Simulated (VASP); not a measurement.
# FeNi (Tetrataenite) (P4/mmm) in VASP: further runs, part 2 of 2

VASP 6.6.1. Earlier steps stand in the parts before.

## 3. Band structure, RPBE, collinear spin, ferromagnetic start

INCAR reads:

```
SYSTEM = FeNi
PREC = Accurate
ENCUT = 520
EDIFF = 1E-6
ISMEAR = -1
SIGMA = 0.05
LREAL = .False.
LASPH = .True.
NELM = 120
ALGO = Fast
ISIF = 2
LWAVE = .False.
LCHARG = .False.
ISPIN = 2
MAGMOM = 1 3
LORBIT = 11
LMAXMIX = 4
GGA = RP
NBANDS = 20
```

KPOINTS reads:

```
regular mesh
0
Gamma
  10 10 8
  0 0 0
```

POSCAR reads:

```
FeNi
1.0
    2.5330000000      0.0000000000      0.0000000000
    0.0000000000      2.5330000000      0.0000000000
    0.0000000000      0.0000000000      3.5820000000
Ni Fe
1 1
Direct
    0.5000000000      0.5000000000      0.5000000000
    0.0000000000      0.0000000000      0.0000000000
```

KPOINTS_OPT reads:

```
path GXMGZRAZ,XR,MA
20
line-mode
reciprocal
 0.0000000000  0.0000000000  0.0000000000  G
 0.0000000000  0.5000000000  0.0000000000  X

 0.0000000000  0.5000000000  0.0000000000  X
 0.5000000000  0.5000000000  0.0000000000  M

 0.5000000000  0.5000000000  0.0000000000  M
 0.0000000000  0.0000000000  0.0000000000  G

 0.0000000000  0.0000000000  0.0000000000  G
 0.0000000000  0.0000000000  0.5000000000  Z

 0.0000000000  0.0000000000  0.5000000000  Z
 0.0000000000  0.5000000000  0.5000000000  R

 0.0000000000  0.5000000000  0.5000000000  R
 0.5000000000  0.5000000000  0.5000000000  A

 0.5000000000  0.5000000000  0.5000000000  A
 0.0000000000  0.0000000000  0.5000000000  Z

 0.0000000000  0.5000000000  0.0000000000  X
 0.0000000000  0.5000000000  0.5000000000  R

 0.5000000000  0.5000000000  0.0000000000  M
 0.5000000000  0.5000000000  0.5000000000  A
```

Potentials or basis: VASP PAW PBE potentials, release 64 (Ni, Fe).

On the command line:

```console
cat potpaw_PBE.64/Ni/POTCAR potpaw_PBE.64/Fe/POTCAR > POTCAR
mpirun -np 1 vasp_std > vasp.out
```

OUTCAR:

```text
SYSTEM = FeNi
   PREC = Accurate
   ENCUT = 520
   EDIFF = 1E-6
   ISMEAR = -1
   LREAL = .False.
   LASPH = .True.
   NELM = 120
   ISIF = 2
   ISPIN = 2
   LORBIT = 11
   GGA = RP

 ion  position               nearest neighbor table
   1  0.500  0.500  0.500-   2 2.53   2 2.53   2 2.53   2 2.53   2 2.53   2 2.53   2 2.53   2 2.53

   2  0.000  0.000  0.000-   1 2.53   1 2.53   1 2.53   1 2.53   1 2.53   1 2.53   1 2.53   1 2.53

  LATTYP: Found a simple tetragonal cell.
 ALAT       =     2.5330000000
 C/A-ratio  =     1.4141334386

  Lattice vectors:

[... 1322 lines left out ...]

 VOLUME and BASIS-vectors are now :
 -----------------------------------------------------------------------------
  energy-cutoff  :      520.00
  volume of cell :       22.98
      direct lattice vectors                 reciprocal lattice vectors
     2.533000000  0.000000000  0.000000000     0.394788788  0.000000000  0.000000000
     0.000000000  2.533000000  0.000000000     0.000000000  0.394788788  0.000000000
     0.000000000  0.000000000  3.582000000     0.000000000  0.000000000  0.279173646

 POSITION                                       TOTAL-FORCE (eV/Angst)
 -----------------------------------------------------------------------------------
      1.26650      1.26650      1.79100         0.000000      0.000000      0.000000
      0.00000      0.00000      0.00000         0.000000      0.000000      0.000000
 -----------------------------------------------------------------------------------
    total drift:                               -0.000000      0.000000      0.000000

  FREE ENERGIE OF THE ION-ELECTRON SYSTEM (eV)
  ---------------------------------------------------
  free  energy   TOTEN  =       -12.8708738319 eV

  energy  without entropy=      -12.8618149655  energy(sigma->0) =      -12.86634440

 total charge

# of ion       s       p       d       tot
------------------------------------------
    1        0.505   0.513   8.301   9.319
    2        0.466   0.490   6.162   7.118
--------------------------------------------------
tot          0.971   1.003  14.463  16.437

 magnetization (x)

# of ion       s       p       d       tot
------------------------------------------
    1       -0.030  -0.070   0.738   0.639
    2        0.000  -0.026   2.733   2.707
--------------------------------------------------
tot         -0.030  -0.096   3.471   3.346
```

OSZICAR:

```text
N       E                     dE             d eps       ncg     rms          rms(c)
DAV:   1     0.866538932424E+02    0.86654E+02   -0.84695E+03  9152   0.125E+03
DAV:   2    -0.100165125763E+02   -0.96670E+02   -0.86721E+02  8496   0.217E+02
DAV:   3    -0.145959587928E+02   -0.45794E+01   -0.43789E+01  9460   0.572E+01
[... 21 lines left out ...]
DAV:   8     0.976855670304E+04   -0.56390E-06     6104
       N       E                     dE             ncg
DAV:   1     0.321250573547E+05   -0.49857E+05     6648
DAV:   2     0.250678453186E+05   -0.70572E+04     6080
DAV:   3     0.247507914441E+05   -0.31705E+03     6832
DAV:   4     0.247473374570E+05   -0.34540E+01     7348
DAV:   5     0.247472627301E+05   -0.74727E-01     6696
DAV:   6     0.247472581818E+05   -0.45483E-02     8840
DAV:   7     0.247472581731E+05   -0.87235E-05     5696
DAV:   8     0.247472581729E+05   -0.15085E-06     4128
```

stdout:

```text
POSCAR found type information on POSCAR NiFe
 POSCAR found :  2 types and       2 ions
 scaLAPACK will be used
 -----------------------------------------------------------------------------
|                                                                             |
|                                                                             |
|     You enforced a specific xc type in the INCAR file but a different       |
|     I HOPE YOU KNOW WHAT YOU ARE DOING!                                     |
|                                                                             |
 -----------------------------------------------------------------------------

 LDA part: xc-table for (Slater+PW92), standard interpolation
 POSCAR, INCAR and KPOINTS ok, starting setup
 FFT: planning ... GRIDC
 FFT: planning ... GRID_SOFT
 FFT: planning ... GRID
 WAVECAR not read
 entering main loop
 Start KPOINTS_OPT (optional k-point list driver)
k-point batch [1-105\180]
k-point batch [106-180\180]
```

Wall time 65 s (1 thread of Intel Xeon 6975P-C (Granite Rapids), shared host); peak memory 0.24 GiB.

Results:

| Property | Result |
| --- | --- |
| Free energy | -12.8709 eV |
| Pressure | 2.9 GPa |
| Band gap along the path | none (metal or under the smearing width) |
| Net moment | 3.32 μB per cell |
| Site moments | Ni +0.64; Fe +2.71 μB |
| Valence electrons inside the program's atomic spheres | Ni 9.32; Fe 7.12 |

Caveat: the PAW data sets were made with another functional, which shifts forces and pressure a little.

## 4. Phonons, LDA, collinear spin, ferromagnetic start

POSCAR is that of step 3.

INCAR.step1 reads:

```
SYSTEM = FeNi
ALGO     = Fast           ! electronic algorithm
EDIFF    = 1E-8           ! SCF threshold, eV
EDIFFG   = -0.002         ! ionic threshold
ENCUT    = 600            ! plane-wave cutoff, eV
IBRION   = 2              ! ionic algorithm
ISIF     = 3              ! what is computed and relaxed
ISMEAR   = -1             ! smearing method
ISPIN    = 2              ! spin polarisation
LASPH    = .True.         ! aspherical terms in the spheres
LCHARG   = .False.        ! write CHGCAR
LMAXMIX  = 4              ! l up to which the mixer works
LORBIT   = 11             ! projections on sites
LREAL    = .False.        ! projectors in reciprocal space
LWAVE    = .False.        ! write WAVECAR
MAGMOM   = 1 3            ! initial moments
NELM     = 100            ! most SCF steps
NSW      = 40             ! ionic steps
PREC     = Accurate       ! precision mode
SIGMA    = 0.05           ! smearing width, eV
```

INCAR.step2 reads:

```
SYSTEM = FeNi
ALGO     = Fast           ! electronic algorithm
EDIFF    = 1E-8           ! SCF threshold, eV
ENCUT    = 600            ! plane-wave cutoff, eV
IBRION   = 8              ! ionic algorithm
ISIF     = 2              ! what is computed and relaxed
ISMEAR   = -1             ! smearing method
ISPIN    = 2              ! spin polarisation
LASPH    = .True.         ! aspherical terms in the spheres
LCHARG   = .False.        ! write CHGCAR
LMAXMIX  = 4              ! l up to which the mixer works
LORBIT   = 11             ! projections on sites
LREAL    = .False.        ! projectors in reciprocal space
LWAVE    = .False.        ! write WAVECAR
MAGMOM   = 1 3            ! initial moments
NELM     = 100            ! most SCF steps
NSW      = 1              ! ionic steps
PREC     = Accurate       ! precision mode
SIGMA    = 0.05           ! smearing width, eV
```

KPOINTS reads:

```
k-points
0
Gamma
  7 7 6
  0 0 0
```

Potentials or basis: VASP PAW LDA potentials, release 64 (Ni, Fe).

On the command line:

```console
cat potpaw_LDA.64/Ni/POTCAR potpaw_LDA.64/Fe/POTCAR > POTCAR
cp INCAR.step1 INCAR
mpirun -np 1 vasp_std > vasp.out
cp CONTCAR POSCAR
cp INCAR.step2 INCAR
mpirun -np 1 vasp_std > vasp.out
```

OUTCAR:

```text
SYSTEM = FeNi
   EDIFF = 1E-8
   ENCUT = 600
   IBRION = 8
   ISIF = 2
   ISMEAR = -1
   ISPIN = 2
   LASPH = .True.
   LORBIT = 11
   LREAL = .False.
   NELM = 100
   NSW = 1
   PREC = Accurate

 ion  position               nearest neighbor table
   1  0.500  0.500  0.500-   2 2.42   2 2.42   2 2.42   2 2.42   2 2.42   2 2.42   2 2.42   2 2.42

   2  0.000  0.000  0.000-   1 2.42   1 2.42   1 2.42   1 2.42   1 2.42   1 2.42   1 2.42   1 2.42

  LATTYP: Found a simple tetragonal cell.
 ALAT       =     2.3736579092
 C/A-ratio  =     1.4644510952

  Lattice vectors:

 A1 = (   2.3736579092,   0.0000000000,   0.0000000000)
 A2 = (   0.0000000000,   2.3736579092,   0.0000000000)
 A3 = (   0.0000000000,   0.0000000000,   3.4761059247)

Analysis of symmetry for initial positions (statically):
=====================================================================
 Subroutine PRICEL returns:
 Original cell was already a primitive cell.

 Routine SETGRP: Setting up the symmetry group for a
 simple tetragonal supercell.

 Subroutine GETGRP returns: Found 16 space group operations
[... 1136 lines left out ...]

 SECOND DERIVATIVES (NOT SYMMETRIZED)
 ------------------------------------
               1X          1Y          1Z          2X          2Y          2Z
  1X    -5.268202    0.000000    0.000000    5.268202    0.000000    0.000000
  1Y     0.000000   -5.268202    0.000000    0.000000    5.268202    0.000000
  1Z    -0.000000   -0.000000  -11.392558    0.000000    0.000000   11.392558
  2X     5.259564    0.000000    0.000000   -5.259564    0.000000    0.000000
  2Y     0.000000    5.259564    0.000000    0.000000   -5.259564    0.000000
  2Z     0.000000    0.000000   11.418128    0.000000    0.000000  -11.418128

 Eigenvectors and eigenvalues of the dynamical matrix
 ----------------------------------------------------

   1 f  =    9.869654 THz    62.012866 2PiTHz  329.216227 cm-1    40.817592 meV
             X         Y         Z           dx          dy          dz
      1.186829  1.186829  1.738053    -0.000000   -0.000000   -0.697875
      0.000000  0.000000  0.000000     0.000000    0.000000    0.716220
[... 21 lines left out ...]
   6 f/i=    0.005530 THz     0.034744 2PiTHz    0.184453 cm-1     0.022869 meV
             X         Y         Z           dx          dy          dz
      1.186829  1.186829  1.738053    -0.000000    0.000000    0.716220
      0.000000  0.000000  0.000000     0.000000    0.000000    0.697875

--------------------------------------------------------------------------------------------------------

 ELASTIC MODULI CONTR FROM IONIC RELAXATION (kBar)
 Direction    XX          YY          ZZ          XY          YZ          ZX
 --------------------------------------------------------------------------------
 XX           0.0000      0.0000      0.0000      0.0000      0.0000      0.0000
 YY           0.0000      0.0000      0.0000      0.0000      0.0000      0.0000
 ZZ           0.0000      0.0000      0.0000      0.0000      0.0000      0.0000
 XY           0.0000      0.0000      0.0000      0.0000      0.0000      0.0000
 YZ           0.0000      0.0000      0.0000      0.0000      0.0000      0.0000
 ZX           0.0000      0.0000      0.0000      0.0000      0.0000      0.0000
 --------------------------------------------------------------------------------

 total charge

# of ion       s       p       d       tot
------------------------------------------
    1        0.579   0.671   8.390   9.640
    2        0.536   0.620   6.354   7.510
--------------------------------------------------
tot          1.115   1.291  14.744  17.150

 magnetization (x)

# of ion       s       p       d       tot
------------------------------------------
    1       -0.022  -0.048   0.649   0.579
    2       -0.002  -0.013   2.188   2.173
--------------------------------------------------
tot         -0.024  -0.061   2.837   2.752
```

OUTCAR.step1:

```text
SYSTEM = FeNi
   EDIFF = 1E-8
   EDIFFG = -0.002
   ENCUT = 600
   IBRION = 2
   ISIF = 3
   ISMEAR = -1
   ISPIN = 2
   LASPH = .True.
   LORBIT = 11
   LREAL = .False.
   NELM = 100
[... 1321 lines left out ...]

 total charge

# of ion       s       p       d       tot
------------------------------------------
    1        0.575   0.664   8.374   9.613
    2        0.531   0.613   6.382   7.525
--------------------------------------------------
tot          1.105   1.277  14.756  17.138

 magnetization (x)

# of ion       s       p       d       tot
------------------------------------------
    1        0.000   0.000  -0.000  -0.000
    2        0.000   0.000  -0.000  -0.000
--------------------------------------------------
tot          0.000   0.000  -0.000  -0.000
```

It took 8.2 min on 1 thread of Intel Xeon Platinum 8259CL at 2.50GHz (Skylake/Cascade Lake), shared host; peak memory 0.25 GiB.

Results:

```yaml
Relaxed_volume: 9.79 Å³/atom
Relaxed_cell: a = 2.374 Å, b = 2.374 Å, c = 3.476 Å, α = 90.00°, β = 90.00°, γ = 90.00°
Space_group_after_relaxing_to_0.05_Å: P4/mmm (No. 123)
Net_moment: 2.80 μB per cell
Site_moments: Ni +0.58; Fe +2.17 μB
Valence_electrons_inside_the_program's_atomic_spheres: Ni 9.64; Fe 7.51
Highest_phonon_frequency_at_Γ_LO-TO_splitting_left_out: 329 cm⁻¹
```

Step by step:
| step | energy change (eV) | largest force (eV/Å) | pressure (GPa) | volume (Å³) |
| --- | --- | --- | --- | --- |
| 1 | 0.0000 | 0.0000 | -20.56 | 22.98 |
| 2 | 0.0791 | 0.0000 | 21.28 | 18.42 |
| 3 | 0.1095 | 0.0000 | -19.12 | 21.16 |
| 4 | 0.0080 | 0.0000 | -1.98 | 19.72 |
| 5 | 0.0070 | 0.0000 | -0.11 | 19.59 |
| 6 | 0.0071 | 0.0000 | 0.89 | 19.53 |
| 7 | 0.0014 | 0.0000 | 1.40 | 19.50 |
| 8 | 0.0005 | 0.0000 | 1.75 | 19.47 |
| 9 | 0.0018 | 0.0000 | -3.06 | 19.79 |
| 10 | -0.0001 | 0.0000 | -0.05 | 19.59 |
| 11 | -0.0001 | 0.0000 | 0.00 | 19.59 |

Final structure:
```yaml
crystal:
  lattice:
    - [2.37366, 0.00000, 0.00000]
    - [0.00000, 2.37366, 0.00000]
    - [0.00000, 0.00000, 3.47611]
  atoms:
    - { symbol: Ni, position: [0.50000, 0.50000, 0.50000] }
    - { symbol: Fe, position: [0.00000, 0.00000, 0.00000] }
```

Phonon frequencies in cm⁻¹ (negative: imaginary):
```tsv
q point	frequencies
(0.000, 0.000, 0.000)	0 0 0 224 224 329
```

## 5. Elastic constants, LDA, collinear spin, ferromagnetic start

POSCAR is that of step 4.

INCAR.step1 reads:

```
  PREC = Accurate
  ENCUT = 600
  EDIFF = 1E-8
  ISMEAR = -1
  SIGMA = 0.05
  LREAL = F
  LASPH = T
  NELM = 100
  ALGO = Normal
  ISIF = 3
  LWAVE = F
  LCHARG = F
  ISPIN = 2
  MAGMOM = 1 3
  LORBIT = 11
  LMAXMIX = 4
  GGA = CA
  IBRION = 2
  NSW = 40
  EDIFFG = -0.002
```

INCAR.step2 reads:

```
  PREC = Accurate
  ENCUT = 600
  EDIFF = 1E-8
  ISMEAR = -1
  SIGMA = 0.05
  LREAL = F
  LASPH = T
  NELM = 100
  ALGO = Normal
  ISIF = 3
  LWAVE = F
  LCHARG = F
  ISPIN = 2
  MAGMOM = 1 3
  LORBIT = 11
  LMAXMIX = 4
  GGA = CA
  IBRION = 6
  NFREE = 2
  POTIM = 0.015
  NSW = 1
```

KPOINTS reads:

```
Automatic mesh
0
Gamma
  7 7 6
```

On the command line:

```console
cat potpaw_LDA.64/Ni/POTCAR potpaw_LDA.64/Fe/POTCAR > POTCAR
cp INCAR.step1 INCAR
mpirun -np 1 vasp_std > vasp.out
cp CONTCAR POSCAR
cp INCAR.step2 INCAR
mpirun -np 1 vasp_std > vasp.out
```

Wall time 14 min (1 thread of Intel Xeon Platinum 8259CL at 2.50GHz (Skylake/Cascade Lake), shared host); peak memory 0.24 GiB.

Results (log left out):

```
Relaxed volume                                          : 9.79 Å³/atom
Relaxed cell                                            : a = 2.374 Å, b = 2.374 Å, c = 3.476 Å, α = 90.00°, β = 90.00°, γ = 90.00°
Space group after relaxing (to 0.05 Å)                  : P4/mmm (No. 123)
Net moment                                              : 2.80 μB per cell
Site moments                                            : Ni +0.58; Fe +2.17 μB
Valence electrons inside the program's atomic spheres   : Ni 9.64; Fe 7.51
Voigt bulk modulus                                      : 308 GPa
Highest phonon frequency at Γ, LO-TO splitting left out : 326 cm⁻¹
```

The path:
```csv
step,energy change (eV),largest force (eV/Å),pressure (GPa),volume (Å³)
1,0.0000,0.0000,-20.56,22.98
2,0.0790,0.0000,21.28,18.42
3,0.1095,0.0000,-19.12,21.16
4,0.0080,0.0000,-2.02,19.73
5,0.0070,0.0000,-0.07,19.59
6,0.0071,0.0000,0.91,19.53
7,0.0015,0.0000,1.42,19.49
8,0.0005,0.0000,1.80,19.47
9,0.0019,0.0000,-3.07,19.79
10,-0.0001,0.0000,-0.02,19.59
```

Final structure:
```cif
data_structure
_symmetry_space_group_name_H-M 'P 1'
_symmetry_Int_Tables_number 1
_cell_length_a 2.3736
_cell_length_b 2.3736
_cell_length_c 3.4764
_cell_angle_alpha 90.000
_cell_angle_beta 90.000
_cell_angle_gamma 90.000
_cell_volume 19.59
loop_
_atom_site_label
_atom_site_type_symbol
_atom_site_fract_x
_atom_site_fract_y
_atom_site_fract_z
_atom_site_occupancy
Ni1 Ni 0.50000 0.50000 0.50000 1
Fe1 Fe 0.00000 0.00000 0.00000 1
```

Phonon frequencies in cm⁻¹ (negative: imaginary):
```csv
q point,frequencies
"(0.000, 0.000, 0.000)",0 0 0 224 224 326
```

Elastic tensor in Voigt notation (GPa, in the Cartesian axes of the cell as first typed):
```
554  85 259   0   0   0
 85 554 259   0   0   0
259 259 458   0   0   0
  0   0   0 185   0   0
  0   0   0   0 185   0
  0   0   0   0   0  51
```

Clamped-ion elastic tensor (GPa):
```
554  85 259   0   0   0
 85 554 259   0   0   0
259 259 458   0   0   0
  0   0   0 185   0   0
  0   0   0   0 185   0
  0   0   0   0   0  51
```

On the elastic constants: the pressures along x, y and z are 13.8, 13.8 and 13.1 GPa, from the first "in kB" line of OUTCAR. VASP's IBRION = 6 tables leave the pressure out of the nine constants of the upper-left block (C11, C12, …, C33). This is a convention, and it matters only for a stressed cell: the moduli and the test of stability need the slopes of stress against strain, which include it. So each of those nine had the mean of the pressures along its two axes added, and the others, such as C44, are unchanged. For a stress that isn't hydrostatic this is approximate, and the constants may still be off by about 0.7 GPa. That makes C11 554 GPa in place of 540, and the Voigt bulk modulus 308 GPa in place of 294.

## 6. The reference run

An earlier run on the cell as given: functional PBE; potentials or basis VASP PAW PBE potentials, release 64 (Ni, Fe); cutoff 520 eV; k mesh 10 × 10 × 8; occupations fermi-dirac, width 0.05 eV; collinear spin, ferromagnetic start; starting moments [1.0, 3.0] μB.

- Pressure: -2.6 GPa
- Band gap on the k mesh: none (metal or under the smearing width)
- Net moment: 3.31 μB per cell
- Site moments: Ni +0.64; Fe +2.69 μB
- Valence electrons inside the program's atomic spheres: Ni 9.32; Fe 7.12

## 7. The runs side by side

| task | level | potentials or basis | cell | k mesh | cutoff (eV) | ions in elastic constants | pressure (GPa) | moment (μB) |
| --- | --- | --- | --- | --- | --- | --- | --- | --- |
| band structure | PBEsol | VASP PAW PBE potentials, release 64 (Ni, Fe) | as given | 10 × 10 × 8 | 520 | - | -11.4 | 3.30 |
| band structure | RPBE | VASP PAW PBE potentials, release 64 (Ni, Fe) | as given | 10 × 10 × 8 | 520 | - | 2.9 | 3.32 |
| phonons | LDA | VASP PAW LDA potentials, release 64 (Ni, Fe) | relaxed | 7 × 7 × 6 | 600 | - | - | 2.80 |
| elastic constants | LDA | VASP PAW LDA potentials, release 64 (Ni, Fe) | relaxed | 7 × 7 × 6 | 600 | relaxed | - | 2.80 |
| single point | PBE | VASP PAW PBE potentials, release 64 (Ni, Fe) | as given | 10 × 10 × 8 | 520 | - | -2.6 | 3.31 |

Alike in all rows: spin collinear, ferromagnetic start; smearing fermi-dirac 0.05 eV.

Caveats: the PAW data sets were made with another functional, which shifts forces and pressure a little (some runs).

Absolute energies hang on the potentials; compare differences alone.
